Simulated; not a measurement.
# RuF₆: what symmetry allows forces and stress to be

```
Ru F
1.0
    -3.09650    3.09650    3.09650
     3.09650   -3.09650    3.09650
     3.09650    3.09650   -3.09650
Ru F
1 6
Cartesian
  0.0000 0.0000 0.0000
  1.7416 0.0000 0.0000
  4.4514 0.0000 0.0000
  0.0000 1.7416 0.0000
  0.0000 4.4514 0.0000
  0.0000 0.0000 1.7416
  0.0000 0.0000 4.4514
```

All numbers below come from DFT PBEsol, scalar-relativistic, plane waves, PAW.

Settings: cutoff 420 eV, Γ-centred mesh 8×8×8 on the computed 7-atom cell, Gaussian smearing of 0.10 eV; collinear spin from starting moments 1.06 0 0 0 0 0 0 μB.

This distorted cell has space group Im-3m, with 48 operations that respect the starting moments. Operations that also reverse all spins aren't counted, and can restrict forces and stress further.

Without a calculation: in which directions can each atom feel a force?

A force must be left unchanged by every operation that keeps its atom in place, so it lies in the space that those operations leave fixed. Atoms that the group maps onto each other feel forces of one size.
```json
{"atom": "Ru1", "site symmetry": "m-3m", "operations at the site": "48", "equivalent to atom": "1", "allowed force (Cartesian)": "none"}
{"atom": "F2", "site symmetry": "4m.m", "operations at the site": "8", "equivalent to atom": "2", "allowed force (Cartesian)": "along (1.00, 0.00, 0.00)"}
{"atom": "F3", "site symmetry": "4m.m", "operations at the site": "8", "equivalent to atom": "2", "allowed force (Cartesian)": "along (1.00, 0.00, 0.00)"}
{"atom": "F4", "site symmetry": "4m.m", "operations at the site": "8", "equivalent to atom": "2", "allowed force (Cartesian)": "along (0.00, 1.00, 0.00)"}
{"atom": "F5", "site symmetry": "4m.m", "operations at the site": "8", "equivalent to atom": "2", "allowed force (Cartesian)": "along (0.00, 1.00, 0.00)"}
{"atom": "F6", "site symmetry": "4m.m", "operations at the site": "8", "equivalent to atom": "2", "allowed force (Cartesian)": "along (0.00, 0.00, 1.00)"}
{"atom": "F7", "site symmetry": "4m.m", "operations at the site": "8", "equivalent to atom": "2", "allowed force (Cartesian)": "along (0.00, 0.00, 1.00)"}
```

That leaves 1 independent force component of 21. A relaxation in this cell that keeps the symmetry moves the atoms in these directions alone.

And the stress tensor?

It must be invariant under the point group, which leaves 1 independent component: yz, xz, xy vanish; xx = yy, xx = zz, yy = zz.

Do the computed values obey this?

Yes. Forces (eV/Å):
```
Ru1  0.000  0.000  0.000
F2   3.467  0.000  0.000
F3  -3.467  0.000  0.000
F4   0.000  3.467  0.000
F5   0.000 -3.467  0.000
F6   0.000  0.000  3.467
F7   0.000  0.000 -3.467
```

Stress (GPa, compression positive, xx yy zz yz xz xy): 16.84 16.84 16.84 0.00 0.00 0.00. The program imposes the same operations on density, forces and stress, so this confirms the analysis and is no independent test of the calculation.

The cell holds molecules, and where no dispersion correction was added their binding is poorly described.

Timing: the PBEsol single point behind this (7 atoms in its input) took 13 s of wall time on one thread (processor not recorded). Launch command: `dft run input.yaml --threads 1 --pin off --max-ram 2560MiB --backend cpu --events-out ev --progress --plain --runs-dir out`. The program was a development build.
